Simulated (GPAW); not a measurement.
PtS2:

```
Pt S
1.0
     3.54320    0.00000    0.00000
    -1.77160    3.06850    0.00000
     0.00000    0.00000    5.03880
Pt S
1 2
Direct
  0.00000 0.00000 0.00000
  0.66667 0.33333 0.77300
  0.33333 0.66667 0.22700
```

| Item | Value |
| --- | --- |
| Program | GPAW 26.7.0 |
| Task | relaxation of cell and atoms |
| Functional | LDA |
| Potentials or basis | the program's PAW data sets (release 1.2.1) made for this functional |
| Cutoff | 600 eV |
| Basis | pw |
| k mesh | 9 × 9 × 5 |
| Occupations | fermi-dirac, width 0.05 eV |
| Spin | no spin polarisation |

At the start: pressure 3.0 GPa; volume 18.26 Å³/atom.

Question: How do energy, volume and symmetry change on relaxing?

Answer: Over 28 steps the energy falls by 29.3 meV/atom and the volume is 16.47 Å³/atom (-9.8 %); space group P-3m1 (No. 164, to 0.05 Å).

Step by step:
```tsv
step	energy change (eV)	largest force (eV/Å)	pressure (GPa)	volume (Å³)
1	0.0000	0.7646	3.04	54.78
2	-0.0135	0.6081	1.84	54.97
3	-0.0284	0.3447	-0.13	55.28
4	-0.0336	0.0544	-2.16	55.54
5	-0.0341	0.0608	-2.08	55.50
6	-0.0349	0.0732	-1.93	55.44
7	-0.0361	0.0904	-1.71	55.34
8	-0.0374	0.1108	-1.44	55.21
9	-0.0387	0.1323	-1.13	55.07
10	-0.0400	0.1519	-0.82	54.90
11	-0.0413	0.1666	-0.53	54.74
12	-0.0427	0.1740	-0.27	54.55
13	-0.0443	0.1693	-0.08	54.36
14	-0.0461	0.1487	0.00	54.17
15	-0.0481	0.1104	-0.05	53.97
16	-0.0503	0.0576	-0.23	53.78
17	-0.0525	0.0018	-0.45	53.57
18	-0.0549	0.0388	-0.59	53.31
19	-0.0582	0.0488	-0.54	52.98
20	-0.0626	0.0228	-0.26	52.59
21	-0.0677	0.0270	0.10	52.16
22	-0.0735	0.0660	0.21	51.75
23	-0.0794	0.0637	-0.15	51.39
24	-0.0842	0.0348	-0.72	50.99
25	-0.0876	0.0406	-0.59	50.31
26	-0.0876	0.0614	0.33	49.37
27	-0.0877	0.0494	0.24	49.38
28	-0.0879	0.0283	0.08	49.42
```

Final structure:
```xyz
3
Lattice="3.5640 0.0000 0.0000 -1.7820 3.0865 0.0000 0.0000 0.0000 4.4922" Properties=species:S:1:pos:R:3 pbc="T T T"
Pt    0.0000    0.0000    0.0000
S     1.7820    1.0288    3.3114
S     0.0000    2.0577    1.1809
```

Caveat: the real-space grid changes only in steps as the cell moves.

A run of the LDA cell relaxation behind this (3 atoms in its input) took 15 min (wall time) on one thread of Arm Neoverse V2. The host was shared with other jobs, which can slow a run.
